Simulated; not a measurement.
The system is SrFeO3.

```
Sr Fe O
1.0
     3.82881    0.00000    0.00000
     0.00000    3.82881    0.00000
     0.00000    0.00000    3.82881
Sr Fe O
1 1 3
Direct
  0.00000 0.00000 0.00000
  0.50000 0.50000 0.50000
  0.50000 0.50000 0.00000
  0.50000 0.00000 0.50000
  0.00000 0.50000 0.50000
```

The cell is a database's computed one.

Base run:

* Program: an electronic-structure code
* Functional: PBEsol
* Potentials or basis: built-in PAW
* Cutoff: 420 eV (not typed: the program's choice for these potentials)
* k mesh: 5 × 5 × 5
* Occupations: fermi-dirac, width 0.05 eV
* Spin: collinear spin, ferromagnetic start
* Starting moments: [0.0, 3.0, 0.0, 0.0, 0.0] μB
* Hubbard terms: Fe d U = 6 eV

Its results: band gap on the k mesh none (metal or under the smearing width); pressure 4.2 GPa; net moment 4.10 μB per cell; site moments Sr +0.01; Fe +3.58; O +0.04 μB.

After a change of settings the same cell gave: band gap on the k mesh none (metal or under the smearing width); pressure 2.6 GPa; net moment 4.03 μB per cell; site moments Sr +0.01; Fe +3.48; O +0.05 μB. Which change was it?
A. hubbard terms from Fe d U = 6 eV to none; hubbard projectors from ortho-atomic (the default) to none
B. functional from PBEsol to r2SCAN; cutoff from 420 eV (not typed: the program's choice for these potentials) to 500 eV (not typed: the program's choice for these potentials); hubbard terms from Fe d U = 6 eV to none; hubbard projectors from ortho-atomic (the default) to none
C. functional from PBEsol to BLYP; hubbard terms from Fe d U = 6 eV to none; hubbard projectors from ortho-atomic (the default) to none
D. hubbard terms from Fe d U = 6 eV to Fe d U = 5 eV

D.

Caveats: the magnetic or orbital state may not be the lowest; a cell with one magnetic atom can't hold antiferromagnetic order, which such compounds often take; the PAW data sets come from PBE, with cores solved anew for the run's functional, which leaves a small shift of forces and pressure.

Timing: 10 timed runs behind this (inputs of 5 atoms) needed 2.1 to 28 s of wall time each (median 7.6 s), on 2 threads of Intel Xeon Platinum 8259CL (Skylake/Cascade Lake). Of these: PBEsol single point, 2.1 s; BLYP band structure, 6.4 s; PBEsol+U single point (6 runs), 3.2 to 28 s each; r2SCAN band structure, 13 s. Launch command: `dft run input.yaml --threads 2 --pin off --max-ram 5632MiB --backend cpu --events-out ev --progress --plain --runs-dir out`. The times give a sense of scale, and aren't a controlled comparison. The hosts were shared, and the program was a development build.
